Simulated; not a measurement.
## Cu interstitial in KNbO$_{3}$

Method: DFT PBE, scalar-relativistic, plane waves, PAW. (420 eV cutoff, 2×2×2 k-mesh, Gaussian smearing of 0.01 eV, collinear spin)

Host crystal, relaxed:

```
CELL_PARAMETERS angstrom
3.99308 0.00000 0.00000
0.00000 3.99308 0.00000
0.00000 0.00000 4.22059
ATOMIC_POSITIONS crystal
K 0.50000 0.50000 0.50650
Nb 0.00000 0.00000 0.02429
O 0.50000 0.00000 0.97260
O 0.00000 0.50000 0.97260
O 0.00000 0.00000 0.45881
```

Supercell of 40 atoms, rows in host cell vectors: 0 0 -2; 2 0 -1; 0 -2 -1. Atoms relax at the host's cell, keeping the symmetry that the supercell leaves at the site. The cell is small, so energies carry finite-size errors of tenths of an eV. The host's Kohn–Sham gap is 1.59 eV. Atoms are taken from and returned to the elements' standard states.

Defect: Cu interstitial set at (0.500, 0.500, 0.000) of the host cell. Before relaxation its nearest neighbours are 4 O at 2.00 Å, 1 K at 2.08 Å, 1 K at 2.14 Å.

```json
{"charge": "0", "E_f at the valence band top (eV)": "3.52", "moment (μB)": "0.50", "largest move (Å)": "0.43", "atoms near the site": "4 O at 2.07 Å, 1 K at 2.50 Å, 1 K at 2.54 Å"}
```

Fractional moments come from partly filled bands of the small cell.

Cost: 6 of the runs behind this took 4.4 to 78 s of wall time each (median 5.1 s), on 1 to 4 threads of Intel Xeon 6975P-C (Granite Rapids), where recorded. For example: PBE single point (40 atoms), 4.4 s on 4 threads; PBE relaxation (41 atoms), 78 s on 4 threads. This isn't a like-for-like benchmark. Some machines were shared, and the program was a development build.
